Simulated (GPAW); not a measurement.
A run of GPAW 26.7.0 is set up as follows.

The input run.py:

```python
from ase.calculators.mixing import SumCalculator
from ase.filters import FrechetCellFilter
from ase.io import read, write
from ase.optimize import FIRE
from dftd4.ase import DFTD4
from gpaw import GPAW, PW

atoms = read('SiC.xyz')

calc = GPAW(mode=PW(800),
            xc='revPBE',
            kpts={'size': (10, 10, 10), 'gamma': True},
            occupations={'name': 'fermi-dirac', 'width': 0.05},
            nbands=11,
            convergence={'density': 1e-05, 'forces': 0.0001},
            maxiter=150,
            txt='gpaw.txt')
atoms.calc = SumCalculator([calc, DFTD4(method='revpbe')])
opt = FIRE(FrechetCellFilter(atoms), trajectory='relax.traj', logfile='-')
done = opt.run(fmax=0.02, steps=100)
calc.write('gs.gpw')
write('result.traj', atoms)
print('Converged:', done)
print('Cell:', atoms.cell.cellpar().round(4))
print('Volume:', round(atoms.get_volume(), 4))
print(atoms.get_scaled_positions().round(5))
```

Contents of SiC.xyz:

```xyz
2
Lattice="0.0000000000 2.1790000000 2.1790000000 2.1790000000 0.0000000000 2.1790000000 2.1790000000 2.1790000000 0.0000000000" Properties=species:S:1:pos:R:3 pbc="T T T"
Si     0.0000000000      0.0000000000      0.0000000000
C      3.2685000000      3.2685000000      3.2685000000
```

Potentials or basis: the program's PAW data sets (release 1.2.1) made for this functional, pw.

Command:

```bash
$ OMP_NUM_THREADS=1 python run.py
```

(1) What does it give for the relaxed cell?

(2) What does it give for the band gap on the k mesh?

(3) Predict the relaxed volume.

(4) What does it give for the dispersion energy per atom?

Results:

(1) a = 3.071 Å, b = 3.071 Å, c = 3.071 Å, α = 60.00°, β = 60.00°, γ = 60.00°.

(2) 1.34 eV, indirect (least direct gap 4.56 eV).

(3) 10.24 Å³/atom.

(4) -0.653 eV.

Caveat: the real-space grid changes only in steps as the cell moves.

Run time: the revPBE+D4 cell relaxation behind this (2 atoms in its input) took 72 s of wall time on one thread of Intel Xeon Platinum 8488C (Sapphire Rapids). The host was shared with other jobs, which can slow a run.
